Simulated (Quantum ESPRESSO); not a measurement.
# Mn3Si (Fm-3m) in Quantum ESPRESSO: notebook

The runs below take Mn3Si through band structure, single point, equation of state, with PBEsol, LDA.

Program: Quantum ESPRESSO 7.5. These are calculated values, not measurements. Logs are shortened: lines on timing, memory, paths and dates and some standing lists are left out, and cuts for length are marked.

## (1) The crystal as given

The structure is cubic, space group Fm-3m (No. 225). Conventional cell: a = 5.722 Å, b = 5.722 Å, c = 5.722 Å, α = 90.00°, β = 90.00°, γ = 90.00°. Mn (site symmetry -43m) has 4 Mn at 2.48 Å and 4 Si at 2.48 Å as nearest neighbours. Mn (site symmetry m-3m) has 8 Mn at 2.48 Å as nearest neighbours. Si (site symmetry m-3m) is surrounded by 8 Mn at 2.48 Å.

## (2) Band structure, PBEsol, collinear spin, ferromagnetic start

Input file pw.in:

```
&CONTROL
  calculation = 'scf'
  prefix = 'pwscf'
  outdir = './tmp'
  pseudo_dir = './pseudo'
  tprnfor = .true.
  tstress = .true.
  disk_io = 'low'
/
&SYSTEM
  ibrav = 0
  nat = 4
  ntyp = 2
  ecutwfc = 45
  ecutrho = 360
  nbnd = 37
  occupations = 'smearing'
  smearing = 'fd'
  degauss = 0.00367493
  nspin = 2
  starting_magnetization(1) = 0.2667
  starting_magnetization(2) = 0
/
&ELECTRONS
  conv_thr = 8d-10
  electron_maxstep = 120
  mixing_beta = 0.3
/
ATOMIC_SPECIES
Mn    54.9380 mn_pbesol_v1.5.uspp.F.UPF
Si    28.0850 si_pbesol_v1.uspp.F.UPF
CELL_PARAMETERS angstrom
   0.0000000000    2.8610000000    2.8610000000
   2.8610000000    0.0000000000    2.8610000000
   2.8610000000    2.8610000000    0.0000000000
ATOMIC_POSITIONS crystal
Mn     0.7500000000    0.7500000000    0.7500000000
Mn     0.2500000000    0.2500000000    0.2500000000
Mn     0.5000000000    0.5000000000    0.5000000000
Si     0.0000000000    0.0000000000    0.0000000000
K_POINTS automatic
8 8 8 0 0 0
```

Input file bands.in:

```
&CONTROL
  calculation = 'bands'
  prefix = 'pwscf'
  outdir = './tmp'
  pseudo_dir = './pseudo'
  disk_io = 'low'
  verbosity = 'high'
/
&SYSTEM
  ibrav = 0
  nat = 4
  ntyp = 2
  ecutwfc = 45
  ecutrho = 360
  nbnd = 37
  occupations = 'smearing'
  smearing = 'fd'
  degauss = 0.00367493
  nspin = 2
  starting_magnetization(1) = 0.2667
  starting_magnetization(2) = 0
/
&ELECTRONS
  conv_thr = 1d-08
  electron_maxstep = 120
  mixing_beta = 0.3
  diago_full_acc = .true.
  startingwfc = 'random'
/
ATOMIC_SPECIES
Mn    54.9380 mn_pbesol_v1.5.uspp.F.UPF
Si    28.0850 si_pbesol_v1.uspp.F.UPF
CELL_PARAMETERS angstrom
   0.0000000000    2.8610000000    2.8610000000
   2.8610000000    0.0000000000    2.8610000000
   2.8610000000    2.8610000000    0.0000000000
ATOMIC_POSITIONS crystal
Mn     0.7500000000    0.7500000000    0.7500000000
Mn     0.2500000000    0.2500000000    0.2500000000
Mn     0.5000000000    0.5000000000    0.5000000000
Si     0.0000000000    0.0000000000    0.0000000000
K_POINTS crystal
60
 0.0000000000  0.0000000000  0.0000000000 1
 0.0625000000  0.0000000000  0.0625000000 1
 0.1250000000  0.0000000000  0.1250000000 1
 0.1875000000  0.0000000000  0.1875000000 1
 0.2500000000  0.0000000000  0.2500000000 1
 0.3125000000  0.0000000000  0.3125000000 1
 0.3750000000  0.0000000000  0.3750000000 1
 0.4375000000  0.0000000000  0.4375000000 1
 0.5000000000  0.0000000000  0.5000000000 1
 0.5000000000  0.0625000000  0.5625000000 1
 0.5000000000  0.1250000000  0.6250000000 1
 0.5000000000  0.1875000000  0.6875000000 1
 0.5000000000  0.2500000000  0.7500000000 1
 0.4375000000  0.3125000000  0.7500000000 1
 0.3750000000  0.3750000000  0.7500000000 1
 0.3375000000  0.3375000000  0.6750000000 1
 0.3000000000  0.3000000000  0.6000000000 1
 0.2625000000  0.2625000000  0.5250000000 1
 0.2250000000  0.2250000000  0.4500000000 1
 0.1875000000  0.1875000000  0.3750000000 1
 0.1500000000  0.1500000000  0.3000000000 1
 0.1125000000  0.1125000000  0.2250000000 1
 0.0750000000  0.0750000000  0.1500000000 1
 0.0375000000  0.0375000000  0.0750000000 1
 0.0000000000  0.0000000000  0.0000000000 1
 0.0625000000  0.0625000000  0.0625000000 1
 0.1250000000  0.1250000000  0.1250000000 1
 0.1875000000  0.1875000000  0.1875000000 1
 0.2500000000  0.2500000000  0.2500000000 1
 0.3125000000  0.3125000000  0.3125000000 1
 0.3750000000  0.3750000000  0.3750000000 1
 0.4375000000  0.4375000000  0.4375000000 1
 0.5000000000  0.5000000000  0.5000000000 1
 0.5250000000  0.4500000000  0.5250000000 1
 0.5500000000  0.4000000000  0.5500000000 1
 0.5750000000  0.3500000000  0.5750000000 1
 0.6000000000  0.3000000000  0.6000000000 1
 0.6250000000  0.2500000000  0.6250000000 1
 0.5833333333  0.2500000000  0.6666666667 1
 0.5416666667  0.2500000000  0.7083333333 1
 0.5000000000  0.2500000000  0.7500000000 1
 0.5000000000  0.2857142857  0.7142857143 1
 0.5000000000  0.3214285714  0.6785714286 1
 0.5000000000  0.3571428571  0.6428571429 1
 0.5000000000  0.3928571429  0.6071428571 1
 0.5000000000  0.4285714286  0.5714285714 1
 0.5000000000  0.4642857143  0.5357142857 1
 0.5000000000  0.5000000000  0.5000000000 1
 0.4821428571  0.4821428571  0.5357142857 1
 0.4642857143  0.4642857143  0.5714285714 1
 0.4464285714  0.4464285714  0.6071428571 1
 0.4285714286  0.4285714286  0.6428571429 1
 0.4107142857  0.4107142857  0.6785714286 1
 0.3928571429  0.3928571429  0.7142857143 1
 0.3750000000  0.3750000000  0.7500000000 1
 0.6250000000  0.2500000000  0.6250000000 1
 0.5937500000  0.1875000000  0.5937500000 1
 0.5625000000  0.1250000000  0.5625000000 1
 0.5312500000  0.0625000000  0.5312500000 1
 0.5000000000  0.0000000000  0.5000000000 1
```

Potentials or basis: GBRV 1.5 PBEsol.

Command:

```bash
OMP_NUM_THREADS=1 mpirun -n 2 pw.x -nk 2 -in pw.in > pw.out
OMP_NUM_THREADS=1 mpirun -n 2 pw.x -nk 2 -in bands.in > bands.out
```

pw.out:

```text
This program is part of the open-source Quantum ESPRESSO suite
     for quantum simulation of materials; please cite
         "P. Giannozzi et al., J. Phys.:Condens. Matter 21 395502 (2009);
         "P. Giannozzi et al., J. Phys.:Condens. Matter 29 465901 (2017);
         "P. Giannozzi et al., J. Chem. Phys. 152 154105 (2020);
     in publications or presentations arising from this work. More details at

     Message from routine setup:
     using ibrav=0 with symmetry is DISCOURAGED, use correct ibrav instead

     K-points division:     npool     =       2
     Subspace diagonalization in iterative solution of the eigenvalue problem:
     a serial algorithm will be used

     G-vector sticks info
     --------------------
     sticks:   dense  smooth     PW     G-vecs:    dense   smooth      PW
     Sum        1453     733    223                36325    12939    2229

     Using Slab Decomposition

     bravais-lattice index     =            0
     lattice parameter (alat)  =       7.6460  a.u.
     unit-cell volume          =     316.0677 (a.u.)^3
     number of atoms/cell      =            4
     number of atomic types    =            2
     number of electrons       =        49.00
     number of Kohn-Sham states=           37
     kinetic-energy cutoff     =      45.0000  Ry
     charge density cutoff     =     360.0000  Ry
     scf convergence threshold =      8.0E-10
     mixing beta               =       0.3000
     number of iterations used =            8  plain     mixing
     Exchange-correlation= SLA  PW   PSX  PSC
                           (   1   4  10   8   0   0   0)

     celldm(1)=   7.645955  celldm(2)=   0.000000  celldm(3)=   0.000000
     celldm(4)=   0.000000  celldm(5)=   0.000000  celldm(6)=   0.000000

     crystal axes: (cart. coord. in units of alat)
               a(1) = (   0.000000   0.707107   0.707107 )
               a(2) = (   0.707107   0.000000   0.707107 )
               a(3) = (   0.707107   0.707107   0.000000 )

     reciprocal axes: (cart. coord. in units 2 pi/alat)
               b(1) = ( -0.707107  0.707107  0.707107 )
               b(2) = (  0.707107 -0.707107  0.707107 )
               b(3) = (  0.707107  0.707107 -0.707107 )

     PseudoPot. # 1 for Mn read from file:
     mn_pbesol_v1.5.uspp.F.UPF
     Pseudo is Ultrasoft + core correction, Zval = 15.0
     Generated by new atomic code, or converted to UPF format
     Using radial grid of  859 points,  6 beta functions with:
                l(1) =   0
                l(2) =   0
                l(3) =   1
                l(4) =   1
                l(5) =   2
                l(6) =   2
     Q(r) pseudized with  8 coefficients,  rinner =    0.950   0.950   0.950
                                                       0.950   0.950

     PseudoPot. # 2 for Si read from file:
     si_pbesol_v1.uspp.F.UPF
     Pseudo is Ultrasoft + core correction, Zval =  4.0
     Generated by new atomic code, or converted to UPF format
     Using radial grid of  899 points,  6 beta functions with:
                l(1) =   0
                l(2) =   0
                l(3) =   1
                l(4) =   1
                l(5) =   2
                l(6) =   2
     Q(r) pseudized with  8 coefficients,  rinner =    0.900   0.900   0.900
                                                       0.900   0.900

     atomic species   valence    mass     pseudopotential
     Mn               15.00    54.93800     Mn( 1.00)
     Si                4.00    28.08500     Si( 1.00)

     Starting magnetic structure
     atomic species   magnetization
     Mn              0.267
     Si              0.000

     48 Sym. Ops., with inversion, found

   Cartesian axes

     site n.     atom                  positions (alat units)
         1        Mn     tau(   1) = (   1.0606602   1.0606602   1.0606602  )
         2        Mn     tau(   2) = (   0.3535534   0.3535534   0.3535534  )
         3        Mn     tau(   3) = (   0.7071068   0.7071068   0.7071068  )
         4        Si     tau(   4) = (   0.0000000   0.0000000   0.0000000  )

     number of k points=    29  Fermi-Dirac smearing, width (Ry)=  0.0037
                       cart. coord. in units 2pi/alat
        k(    1) = (   0.0000000   0.0000000   0.0000000), wk =   0.0019531
        k(    2) = (   0.0883883   0.0883883  -0.0883883), wk =   0.0156250
        k(    3) = (   0.1767767   0.1767767  -0.1767767), wk =   0.0156250
        k(    4) = (   0.2651650   0.2651650  -0.2651650), wk =   0.0156250
        k(    5) = (  -0.3535534  -0.3535534   0.3535534), wk =   0.0078125
        k(    6) = (   0.1767767   0.0000000   0.0000000), wk =   0.0117188
[... 21 lines left out ...]
        k(   28) = (  -0.7071068   0.1767767  -0.0000000), wk =   0.0234375
        k(   29) = (  -0.7071068   0.3535534   0.0000000), wk =   0.0117188

     Dense  grid:    36325 G-vectors     FFT dimensions: (  48,  48,  48)

     Smooth grid:    12939 G-vectors     FFT dimensions: (  36,  36,  36)

     Check: negative core charge=   -0.000020
     Generating pointlists ...
     new r_m :   0.2526 (alat units)  1.9314 (a.u.) for type    1
     new r_m :   0.2526 (alat units)  1.9314 (a.u.) for type    2

     Initial potential from superposition of free atoms

     starting charge      47.4991, renormalised to      49.0000
     Starting wfcs are   43 randomized atomic wfcs

     Self-consistent Calculation

     iteration #  1     ecut=    45.00 Ry     beta= 0.30
     Davidson diagonalization with overlap
     ethr =  1.00E-02,  avg # of iterations =  4.2

     total energy              =    -641.71223664 Ry
     estimated scf accuracy    <       4.75510546 Ry
[... 91 lines left out ...]
     total magnetization       =     2.92 Bohr mag/cell
     absolute magnetization    =     3.06 Bohr mag/cell

[... 53 further cycles ...]
     iteration # 64     ecut=    45.00 Ry     beta= 0.30
     Davidson diagonalization with overlap
     ethr =  1.50E-07,  avg # of iterations =  3.6

     total energy              =    -642.89302042 Ry
     estimated scf accuracy    <       0.00005382 Ry
[... 84 lines left out ...]
     iteration # 73     ecut=    45.00 Ry     beta= 0.30
     Davidson diagonalization with overlap
     ethr =  2.43E-11,  avg # of iterations =  1.7

     Magnetic moment per site  (integrated on atomic sphere of radius R)
     atom   1 (R=0.253)  charge= 13.3901  magn= -0.8470
     atom   2 (R=0.253)  charge= 13.3901  magn= -0.8470
     atom   3 (R=0.253)  charge= 13.3174  magn=  2.6109
     atom   4 (R=0.253)  charge=  2.1303  magn=  0.0425

     End of self-consistent calculation

 ------ SPIN UP ------------

          k = 0.0000 0.0000 0.0000 (  1639 PWs)   bands (ev):

   -63.3368 -61.2309 -61.2062 -32.2146 -32.2146 -32.2146 -30.1841 -30.1841
   -30.1841 -30.0884 -30.0884 -30.0884   5.9302  13.1249  13.1249  13.3735
    13.3735  13.3735  14.3273  14.3273  14.3273  16.9161  16.9161  17.7712
    17.7712  17.7712  18.3239  18.3239  20.3640  21.7219  21.7219  21.7219
    22.8987  22.8987  22.8987  26.3571  26.3571
[... 203 lines left out ...]
   -63.3346 -61.2210 -61.2185 -32.2237 -32.2163 -32.2162 -30.1920 -30.1721
   -30.1329 -30.1322 -30.0990 -30.0859   8.3841  11.3798  12.0113  12.9448
    13.7259  14.3187  14.7321  14.7860  15.5998  16.0424  16.1183  16.4057
    16.5829  16.9081  17.7432  17.8894  18.2320  18.8061  18.9806  22.7341
    24.2811  25.0320  26.1500  27.2678  27.6034

          k =-0.7071 0.1768-0.0000 (  1626 PWs)   bands (ev):

   -63.3344 -61.2231 -61.2166 -32.2259 -32.2229 -32.2087 -30.2046 -30.1749
   -30.1601 -30.1026 -30.0891 -30.0822   8.5152  11.2059  12.5191  13.0355
    13.8634  14.4718  14.4801  14.6039  15.3802  15.5845  16.2193  16.3422
    16.7924  17.2853  17.3634  17.6692  18.2533  18.4378  18.6784  22.4827
    23.3253  26.2740  27.1036  29.1959  29.1974

          k =-0.7071 0.3536 0.0000 (  1628 PWs)   bands (ev):

   -63.3344 -61.2198 -61.2198 -32.2259 -32.2157 -32.2157 -30.2006 -30.1790
   -30.1315 -30.1315 -30.0858 -30.0857   8.5809  11.7913  11.7913  12.7496
    13.7481  14.5193  14.6073  14.6073  15.5247  15.9470  15.9470  16.5421
    16.7414  17.1580  17.3654  17.3654  18.4244  18.6191  18.6191  23.6082
    24.4128  25.0111  25.0111  29.2833  29.5233

 ------ SPIN DOWN ----------

          k = 0.0000 0.0000 0.0000 (  1639 PWs)   bands (ev):

   -62.1833 -62.1539 -60.3119 -31.1058 -31.1058 -31.1058 -31.0373 -31.0373
   -31.0373 -29.2505 -29.2505 -29.2505   5.9891  12.9862  12.9862  12.9862
    13.6216  13.6216  15.6523  15.6523  15.6523  17.0532  17.0532  17.0532
    17.6876  17.6876  18.7997  18.7997  20.7308  21.3363  21.3363  21.3363
    23.5249  23.5249  23.5249  26.5444  26.5444
[... 203 lines left out ...]
   -62.1686 -62.1658 -60.3149 -31.1375 -31.1142 -31.0784 -31.0761 -31.0277
   -31.0137 -29.2511 -29.2503 -29.2404   8.4349  11.5347  12.0687  13.3330
    13.8786  14.8986  15.0271  15.2898  15.5285  15.6344  15.8780  16.1151
    17.9822  18.0281  18.1949  18.2800  18.6760  18.8933  19.0413  22.6758
    24.3813  25.0247  26.2576  27.1685  27.8536

          k =-0.7071 0.1768-0.0000 (  1626 PWs)   bands (ev):

   -62.1702 -62.1639 -60.3152 -31.1440 -31.1240 -31.1223 -31.0348 -31.0150
   -31.0085 -29.2617 -29.2420 -29.2382   8.6101  11.1676  12.7342  13.1759
    14.1146  14.7255  14.8428  15.1694  15.2510  15.8482  16.0911  16.5400
    17.8375  17.8924  17.9066  18.1048  18.3158  18.6494  18.7791  22.2197
    23.5776  26.5726  27.0687  29.0522  29.2328

          k =-0.7071 0.3536 0.0000 (  1628 PWs)   bands (ev):

   -62.1670 -62.1670 -60.3152 -31.1468 -31.1212 -31.0788 -31.0788 -31.0118
   -31.0117 -29.2516 -29.2516 -29.2382   8.6578  11.8350  11.8350  13.0637
    14.0007  14.9179  14.9179  15.3326  15.4978  15.4978  16.0118  16.2423
    18.0268  18.0268  18.0455  18.0455  18.4315  18.5007  18.8026  23.5589
    24.5442  25.0869  25.0869  29.0760  29.6506

     the Fermi energy is    17.0019 ev

!    total energy              =    -642.89302359 Ry
     estimated scf accuracy    <          5.4E-10 Ry
     smearing contrib. (-TS)   =      -0.00149685 Ry
     internal energy E=F+TS    =    -642.89152674 Ry

     The total energy is F=E-TS. E is the sum of the following terms:
     one-electron contribution =    -302.89289608 Ry
     hartree contribution      =     178.31136477 Ry
     xc contribution           =     -83.32536225 Ry
     ewald contribution        =    -434.98463318 Ry

     total magnetization       =     1.01 Bohr mag/cell
     absolute magnetization    =     4.61 Bohr mag/cell

     convergence has been achieved in  73 iterations

     Forces acting on atoms (cartesian axes, Ry/au):

     atom    1 type  1   force =     0.00000000   -0.00000000   -0.00000000
     atom    2 type  1   force =     0.00000000    0.00000000   -0.00000000
     atom    3 type  1   force =     0.00000000    0.00000000   -0.00000000
     atom    4 type  2   force =     0.00000000   -0.00000000   -0.00000000

     Total force =     0.000000     Total SCF correction =     0.000000

     Computing stress (Cartesian axis) and pressure

          total   stress  (Ry/bohr**3)                   (kbar)     P=     -157.80
  -0.00107268  -0.00000000  -0.00000000         -157.80       -0.00       -0.00
  -0.00000000  -0.00107268   0.00000000           -0.00     -157.80        0.00
   0.00000000   0.00000000  -0.00107268            0.00        0.00     -157.80

=------------------------------------------------------------------------------=
   JOB DONE.
=------------------------------------------------------------------------------=
```

Wall time 6.2 min (2 MPI ranks of Intel Xeon Platinum 8259CL at 2.50GHz (Skylake/Cascade Lake), shared host); peak memory 0.3 GiB.

Results:

- Free energy: -8747.0052 eV
- Pressure: -15.8 GPa
- Band gap on the k mesh: none (metal or under the smearing width)
- Net moment: 1.01 μB per cell
- Absolute moment: 4.61 μB per cell
- Site moments: Mn -0.85, +2.61; Si +0.04 μB
- Valence electrons inside the program's atomic spheres: Mn 13.39, 13.32; Si 2.13

Levels at the corners of the path, in eV from the Fermi level:
Spin up:
| point | band 23 | band 24 | band 25 | band 26 | band 27 | band 28 |
| --- | --- | --- | --- | --- | --- | --- |
| Γ | -0.09 | 0.77 | 0.77 | 0.77 | 1.32 | 1.32 |
| X | -1.00 | -0.18 | -0.18 | 0.15 | 0.81 | 0.84 |
| W | -1.05 | -0.46 | -0.26 | 0.16 | 0.36 | 0.36 |
| K | -0.83 | -0.74 | -0.49 | 0.00 | 0.53 | 0.92 |
| Γ | -0.09 | 0.77 | 0.77 | 0.77 | 1.32 | 1.32 |
| L | -0.46 | -0.46 | -0.26 | -0.26 | 0.56 | 0.56 |
| U | -0.83 | -0.74 | -0.49 | 0.00 | 0.53 | 0.92 |
| W | -1.05 | -0.46 | -0.26 | 0.16 | 0.36 | 0.36 |
| L | -0.46 | -0.46 | -0.26 | -0.26 | 0.56 | 0.56 |
| K | -0.83 | -0.74 | -0.49 | 0.00 | 0.53 | 0.92 |
| U | -0.83 | -0.74 | -0.49 | 0.00 | 0.53 | 0.92 |
| X | -1.00 | -0.18 | -0.18 | 0.15 | 0.81 | 0.84 |
Spin down:
```tsv
point	band 22	band 23	band 24	band 25	band 26	band 27
Γ	0.05	0.05	0.05	0.69	0.69	1.80
X	-0.83	-0.83	-0.18	0.51	0.64	0.90
W	-1.50	-0.99	-0.76	1.02	1.02	1.04
K	-1.25	-1.08	-0.77	0.88	0.90	1.08
Γ	0.05	0.05	0.05	0.69	0.69	1.80
L	-1.20	-1.20	-1.19	0.92	0.92	1.53
U	-1.25	-1.08	-0.77	0.88	0.90	1.08
W	-1.50	-0.99	-0.76	1.02	1.02	1.04
L	-1.20	-1.20	-1.19	0.92	0.92	1.53
K	-1.25	-1.08	-0.77	0.88	0.90	1.08
U	-1.25	-1.08	-0.77	0.88	0.90	1.08
X	-0.83	-0.83	-0.18	0.51	0.64	0.90
```

Caveat: so large a pressure means that the cell lies far from this level's equilibrium, or that cutoff or potentials fall short.

(Continued in part 2 of 2.)
